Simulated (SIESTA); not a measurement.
InRh:

```xyz
2
Lattice="3.1960 0.0000 0.0000 0.0000 3.1960 0.0000 0.0000 0.0000 3.1960" Properties=species:S:1:pos:R:3 pbc="T T T"
In    1.5980    1.5980    1.5980
Rh    0.0000    0.0000    0.0000
```

```yaml
Program: SIESTA 5.4.2
Task: single point
Functional: PBEsol
Potentials_or_basis: PseudoDojo 0.4 standard (PBEsol files)
Basis: DZP (energy shift 0.003 Ry; two zetas on semicore shells)
Grid_cutoff: 800 Ry
Energy_shift: 0.003 Ry
k_mesh: 8 × 8 × 8
Occupations: fermi-dirac, width 0.05 eV
Spin: no spin polarisation
```

On this cell: pressure 0.5 GPa; largest force zero by symmetry; band gap on the k mesh none (metal or under the smearing width).

The same run follows on a disturbed copy (atoms moved at random, drawn with an rms of 0.05 Å):

```
In Rh
1.0
     3.19600    0.00000    0.00000
     0.00000    3.19600    0.00000
     0.00000    0.00000    3.19600
In Rh
1 1
Direct
  0.47901 0.49434 0.48482
  0.99671 0.98685 0.99456
```

Q: What changes?

A: The energy (extrapolated to zero smearing) moves by +8.6 meV/atom; pressure 0.8 GPa; largest force 0.506 eV/Å; band gap on the k mesh none (metal or under the smearing width).

Forces in eV/Å, atoms in the order of the input:
```
In   0.411 -0.177  0.227
Rh  -0.413  0.179 -0.229
```

Stress tensor (GPa, compression positive):
```
 0.67 -0.22  0.28
-0.22  0.89 -0.15
 0.28 -0.15  0.86
```

Caveats: the basis of atomic orbitals isn't converged, which shifts pressures, moduli and gaps.

Timing: of two timed runs behind this (PBEsol single point; inputs of 2 atoms), the shorter took 3.9 min of wall time and the longer 4.2 min, on one thread of Intel Xeon Platinum 8259CL (Skylake/Cascade Lake). Launch command of the longer: `siesta InRh.fdf > InRh.out 2>&1`. The hosts were shared with other jobs.
